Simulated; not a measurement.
The system is BiPO4.

```
Bi P O
1.0
     4.71744    0.00000    0.00000
     0.00000    7.16707    0.00000
    -0.44416    0.00000    4.70068
Bi P O
2 2 8
Direct
  0.13366 0.75000 0.13618
  0.86634 0.25000 0.86382
  0.65435 0.75000 0.65834
  0.34565 0.25000 0.34166
  0.33445 0.75000 0.69081
  0.66555 0.25000 0.30919
  0.31299 0.25000 0.66111
  0.19261 0.08206 0.18850
  0.80739 0.58206 0.81150
  0.80739 0.91794 0.81150
  0.68701 0.75000 0.33889
  0.19261 0.41794 0.18850
```

The cell comes from a database or a generator and needn't be the stable form of this composition.

```yaml
Program: an electronic-structure code
Task: single point
Functional: PBEsol
Potentials_or_basis: built-in PAW
Cutoff: "420 eV (not typed: the program's choice for these potentials)"
k_mesh: 6 × 4 × 6
Occupations: fermi-dirac, width 0.05 eV
Spin: no spin polarisation
```

On this cell: pressure 2.3 GPa; largest force 0.572 eV/Å; band gap on the k mesh 3.77 eV, indirect (least direct gap 4.08 eV).

The same run follows on a disturbed copy (atoms moved at random, drawn with an rms of 0.05 Å):

```
Bi P O
1.0
     4.71744    0.00000    0.00000
     0.00000    7.16707    0.00000
    -0.44416    0.00000    4.70068
Bi P O
2 2 8
Direct
  0.12715 0.75521 0.14490
  0.86241 0.25275 0.87379
  0.64978 0.75543 0.64709
  0.35205 0.25218 0.33839
  0.33363 0.75137 0.67949
  0.66707 0.25565 0.30690
  0.31817 0.24956 0.65999
  0.18585 0.08241 0.18479
  0.80796 0.58351 0.81368
  0.81088 0.92491 0.80218
  0.68036 0.75435 0.34294
  0.19060 0.42245 0.18250
```

Question: What changes?

Answer: The energy moves by +25.6 meV/atom; pressure 2.4 GPa; largest force 5.187 eV/Å; band gap on the k mesh 3.58 eV, indirect (least direct gap 3.88 eV).

Forces on the atoms (eV/Å):
```
Bi  -0.144 -0.271 -0.707
Bi   0.168  0.235 -0.501
P    0.946 -0.678  5.055
P   -2.274  0.179  0.234
O   -1.330  0.136  0.466
O    1.170 -0.149 -0.258
O    0.038  0.039 -0.113
O    0.574  0.587  0.301
O   -0.409  1.080 -0.503
O   -0.292 -0.535  0.030
O    1.172 -0.040 -4.395
O    0.381 -0.583  0.392
```

Stress tensor (GPa, compression positive):
```
 3.83  0.01 -3.23
 0.01 -2.32  0.71
-3.23  0.71  5.56
```

Caveats: spin-orbit coupling is left out, which as a rule narrows the gap of such compounds by several tenths of an eV; the PAW data sets come from PBE, with cores solved anew for the run's functional, which leaves a small shift of forces and pressure.

A k mesh can miss the band edges.

Run times: of two timed runs behind this (PBEsol single point; inputs of 12 atoms), the shorter needed 9.2 s of wall time and the longer 14 s, on 4 threads of Intel Xeon Platinum 8488C (Sapphire Rapids). Launch command: `dft run input.yaml --threads 4 --pin off --max-ram 11264MiB --backend cpu --events-out ev --progress --plain --runs-dir out`. The hosts were shared, and the program was a development build.
